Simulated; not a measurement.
Crystal: TaCuN2.

```
Ta Cu N
1.0
     1.56800    0.90529    5.81267
    -1.56800    0.90529    5.81267
     0.00000   -1.81057    5.81267
Ta Cu N
1 1 2
Direct
  0.50000 0.50000 0.50000
  0.00000 0.00000 0.00000
  0.88100 0.88100 0.88100
  0.11900 0.11900 0.11900
```

Base run:

| Quantity | Value |
| --- | --- |
| Program | unnamed code |
| Functional | HSE06 |
| Potentials or basis | built-in PAW |
| Cutoff | 420 eV |
| Density cutoff | 1680 eV |
| k mesh | 6 × 6 × 6 |
| Occupations | fixed |
| Spin | no spin polarisation |

Its results: band gap on the k mesh 2.06 eV, indirect (least direct gap 2.60 eV); largest force 6.574 eV/Å.

The run is repeated on the same cell with these changes: functional from HSE06 to PBE0; level from hse06 to pbe0. What comes out?

Band gap on the k mesh 2.74 eV, indirect (least direct gap 3.29 eV); largest force 6.615 eV/Å.

Caveats: spin-orbit coupling is left out, which moves the levels of the heavy elements; the PAW data sets come from PBE, with cores solved anew for the run's functional, which leaves a small shift of forces and pressure; forces of over 1 eV/Å show positions far from the minimum, so gaps and moduli don't describe the material at rest; the k mesh misses the band edges, so the gap on the mesh is wider than the one along the path (some runs).

Not every run made on this cell is shown here.

Wall-clock times with 4 atoms in the input: PBE0 band structure, 53 s; HSE06 band structure, 64 s. They ran on one NVIDIA H100 GPU, with 2 threads of AMD EPYC 7R13 (Zen 3). This isn't a like-for-like benchmark. The hosts were shared with other jobs. The program was a development build.
